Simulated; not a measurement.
**CuI: stiffness from a series of strains**

```xyz
4
Lattice="3.7332 -3.7111 0.0000 3.7332 3.7111 0.0000 0.0000 0.0000 4.3070" Properties=species:S:1:pos:R:3 pbc="T T T"
Cu    3.7332    0.5905    3.2302
Cu    3.7332   -0.5905    1.0767
I     3.7332   -2.0043    3.2302
I     3.7332    2.0043    1.0767
```

Atom numbers follow the list: Cu1, Cu2, I3, I4.

The conventional cell has a = 7.466 Å, b = 7.422 Å, c = 4.307 Å, α = 90.00°, β = 90.00°, γ = 90.00°. Cu (atom 1) has 2 Cu at 2.46 Å and 3 I at 2.58 to 2.59 Å as nearest neighbours. I (atom 3) has 3 Cu at 2.58 to 2.59 Å as nearest neighbours.

The cell is the one relaxed in the Materials Project (mp-1007922), not relaxed further here; entries there can be hypothetical.

No spin–orbit coupling, which matters for the heavy atoms here.

Level of theory: DFT, LDA, all-electron LAPW, scalar-relativistic.

Settings: a Γ-centred 5×5×6 k mesh, Fermi–Dirac smearing of 0.02 eV, basis error target 0.5 meV/atom, no spin polarisation.

The strain is applied along the Cartesian axes of the cell as listed (the other components stay zero). Fractional coordinates are held (clamped ions).

σ is the change of stress from the unstrained cell, whose pressure is -3.04 GPa (positive in compression); in σ tension is positive, so slopes are stress–strain coefficients at that pressure.

Only quantities that a quadratic follows smoothly over the whole series are listed; rougher ones are left out.

```
εxx = εyy  σzz (GPa)  σxx (GPa)
  -0.0300      -1.68      -0.17
  -0.0100      -0.50      -0.04
   0.0000       0.00       0.00
   0.0100       0.45       0.03
   0.0200       0.86       0.05
   0.0300       1.23       0.06
```

Q: Fit the series and read off the stiffness at zero strain.

A: Least-squares fits y = p0 + p1 x + p2 x² to the rows give σzz (GPa): p1 = 48.3, p2 = -250; σxx (GPa): p1 = 3.79, p2 = -62. So C13 + C23 = 48 GPa and C11 + C12 = 4 GPa, for these axes.

Q: One run, at εxx = εyy = -0.0200, is withheld. Predict its row.

A: The fits give -1.07, -0.10; the run gave -1.06, -0.10.

Time and hardware: 7 timed runs behind this (inputs of 4 atoms) took 97 s to 3.3 min of wall time each (median 2.3 min), on one thread of Arm Neoverse V1 or Arm Neoverse V2. Launch command: `dft run input.yaml --threads 1 --pin off --max-ram 6144MiB --backend cpu --events-out ev --progress --plain --runs-dir out`. The hosts were shared, so the times are rough. The program was a development build.
